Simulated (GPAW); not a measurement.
Wanted: an ASE script for a GPAW 26.7.0 run.

| Item | Value |
| --- | --- |
| Task | dielectric tensor |
| Functional | PBE |
| Potentials or basis | GPAW PAW data sets (gpaw-data 1.2.1) |
| Cutoff | 500 eV |
| Basis | pw |
| k mesh | 6 × 6 × 3 |
| Occupations | fermi-dirac, width 0.001 eV |
| Spin | no spin polarisation |
| Response ecut | 80 eV |
| Maxiter | 150 |
| Response k mesh | 6 × 6 × 3 |
| Response bands | 62 |
| Kernels | ["RPA"] |
| Coarser k mesh | 6 × 6 × 3 |

The structure of PtS lies in POSCAR:

```
PtS
1.0
    3.4944617300      0.0000000000      0.0000000000
    0.0000000000      3.4944617300      0.0000000000
    0.0000000000      0.0000000000      6.2080383000
Pt S
2 2
Direct
    0.0000000000      0.5000000000      0.0000000000
    0.5000000000      0.0000000000      0.5000000000
    0.0000000000      0.0000000000      0.2500000000
    0.0000000000      0.0000000000      0.7500000000
```

The cell comes from a database or a generator and needn't be the stable form of this composition.

One way to write it, as run:

run.py

```python
import numpy as np
from ase.dft.bandgap import bandgap
from ase.io import read, write
from gpaw import GPAW, PW
from gpaw.response.df import DielectricFunction

atoms = read('POSCAR')

calc = GPAW(mode=PW(500),
            xc='PBE',
            kpts={'size': (6, 6, 3), 'gamma': True},
            occupations={'name': 'fermi-dirac', 'width': 0.001},
            nbands=39,
            convergence={'density': 1e-06},
            maxiter=150,
            txt='gpaw.txt')
atoms.calc = calc
energy = atoms.get_potential_energy()
calc.write('gs.gpw')
write('result.traj', atoms)
print(f'Energy: {energy:.6f} eV')
print('Fermi level:', round(calc.get_fermi_level(), 4), 'eV')
print(f'Gap: {bandgap(calc)[0]:.4f} eV, direct: {bandgap(calc, direct=True)[0]:.4f} eV')

for size in [(6, 6, 3)]:
    name = 'x'.join(str(n) for n in size)
    dense = calc.fixed_density(kpts={'size': size, 'gamma': True},
                               nbands=68, convergence={'bands': 62, 'eigenstates': 1e-7},
                               update_fermi_level=True, txt=f'dense-{name}.txt')
    dense.write(f'{name}.gpw', mode='all')
    df = DielectricFunction(f'{name}.gpw', frequencies=np.array([0.0]), hilbert=False, eta=0.001,
                            ecut=80, nbands=62, intraband=False, txt=f'df-{name}.txt')
    for xc in ['RPA']:
        for direction in ['x', 'y', 'z', [0, 1, 1], [1, 0, 1], [1, 1, 0]]:
            e0, e = df.get_macroscopic_dielectric_constant(xc=xc, direction=direction)
            print(f'{name} {xc} {direction}: {e0:.4f} without, {e:.4f} with local fields')
```

Potentials or basis: GPAW PAW data sets (gpaw-data 1.2.1), pw.

Command:

```bash
$ OMP_NUM_THREADS=1 python run.py
```

Results of the run:

| Property | Result |
| --- | --- |
| Band gap on the k mesh | 0.25 eV, direct |
| Electronic dielectric tensor (diagonal) | 12.80, 12.80, 17.66 |

Caveat: the gap is small at this level, which inflates the dielectric constant; the long-wavelength limit can be off by several per cent where d states take part; spin-orbit coupling is left out, which moves the levels of the heavy elements; an odd mesh through Γ misses points on the zone boundary, where band edges often lie.

It took 2.9 min on 1 thread of Arm Neoverse V1, on a shared host, peak memory 0.44 GiB.
